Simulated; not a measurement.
**MoS2: the effect of functional**

MoS2, a slab with vacuum:

```
Mo S
1.0
     3.18454    0.00000    0.00000
    -1.59227    2.75789    0.00000
     0.00000    0.00000   21.67053
Mo S
2 4
Direct
  0.33333 0.66667 0.85116
  0.66667 0.33333 0.14884
  0.66667 0.33333 0.77963
  0.33333 0.66667 0.07725
  0.66667 0.33333 0.92275
  0.33333 0.66667 0.22037
```

Alike in all runs:

* Program: an electronic-structure code
* Task: band structure
* Potentials or basis: all-electron LAPW, scalar-relativistic
* Density cutoff: 966 eV
* Basis error allowed: 0.002 eV/atom
* k mesh: 10 × 10 × 2
* Occupations: fermi-dirac, width 0.05 eV
* Spin: no spin polarisation

Q: One run gave: gap on the mesh 1.38 eV; largest force 0.13 eV/Å. Which functional did it use?
A. r2SCAN
B. LDA
C. PBEsol

A: C.

```csv
functional,cutoff,gap on the mesh (eV),largest force (eV/Å)
PBEsol,241 eV,1.38,0.13
LDA,242 eV,1.36,0.38
r2SCAN,241 eV,1.47,0.03
```

A k mesh can miss the band edges.

Not every run made on this cell is shown here.

Wall-clock times with 6 atoms in the input: LDA band structure, 66 s; r2SCAN band structure, 73 s; PBEsol band structure, 73 s. They ran on 4 threads of Intel Xeon at 2.5 GHz (Skylake/Cascade Lake). This isn't a like-for-like benchmark. The hosts were shared, and the program was a development build.
